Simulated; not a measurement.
## What is wrong with this input? (Ni$_{3}$Ge)

The input below was meant for crystalline Ni$_{3}$Ge, with PBEsol, plane waves and PAW.

```yaml
crystal:
  lattice:
    - [3.5303341067, 0.0, 0.0]
    - [0.0, 3.5303341067, 0.0]
    - [0.0, 0.0, 3.5303341067]
  atoms:
    - { symbol: Ni, position: [0.5, 0.0, 0.5] }
    - { symbol: Ni, position: [0.0, 0.5, 0.5] }
    - { symbol: Ni, position: [0.5, 0.5, 0.0] }
    - { symbol: Ge, position: [0.0, 0.0, 0.0] }
basis:
  ecutwfc: 420
kpoints:
  mp_grid: { grid: [12, 12, 12] }
hamiltonian:
  xc: scan2
scf:
  occupations: { method: gaussian, width: 0.1 }
output:
  forces: true
  stress: true
  eigenvalues: true
```

Command:

```bash
dft run input.yaml --threads 1 --pin off --max-ram 2560MiB --backend cpu --events-out ev --progress --plain --runs-dir out
```

The program printed:

```text
Error: YAML parse error: error: line 16 column 7: hamiltonian.xc: unknown variant `scan2`, expected one of `lda`, `lda-pw`, `pw92`, `pbe`, `pbesol`, `rpbe`, `revpbe`, `blyp`, `pbe0`, `revpbe0`, `b3lyp`, `b3lyp5`, `hse06`, `wpbeh`, `hiss`, `lc_wpbe`, `cam_b3lyp`, `hf`, `r2scan`, `r2scanh`, `r2scan0`, `r2scan50`
  --> <input>:16:7
   |
14 |   mp_grid: { grid: [12, 12, 12] }
15 | hamiltonian:
16 |   xc: scan2
   |       ^ hamiltonian.xc: unknown variant `scan2`, expected one of `lda`, `lda-pw`, `pw92`, `pbe`, `pbesol`, `rpbe`, `revpbe`, `blyp`, `pbe0`, `revpbe0`, `b3lyp`, `b3lyp5`, `hse06`, `wpbeh`, `hiss`, `lc_wpbe`, `cam_b3lyp`, `hf`, `r2scan`, `r2scanh`, `r2scan0`, `r2scan50`
17 | scf:
18 |   occupations: { method: gaussian, width: 0.1 }
   |
```

**Question.** Which fault does the input hold?
A. A smearing that washes the moments out
B. A smearing wider than the gap allows
C. No spin polarisation on a magnet
D. A cutoff meant in rydberg typed as eV
E. A functional's name that the program doesn't know

**Answer.** E. The name isn't in the program's list. The cure is a listed name.

Mended input, as a difference:

```diff
 hamiltonian:
-  xc: scan2
+  xc: pbesol
```

The mended run converges, with a pressure of -0.99 GPa, no gap.

Time of the mended run: 21 s on 1 thread of Intel(R) Xeon(R) Processor @ 2.50GHz (Skylake/Cascade Lake), with other jobs on the host, peak memory 0.43 GiB.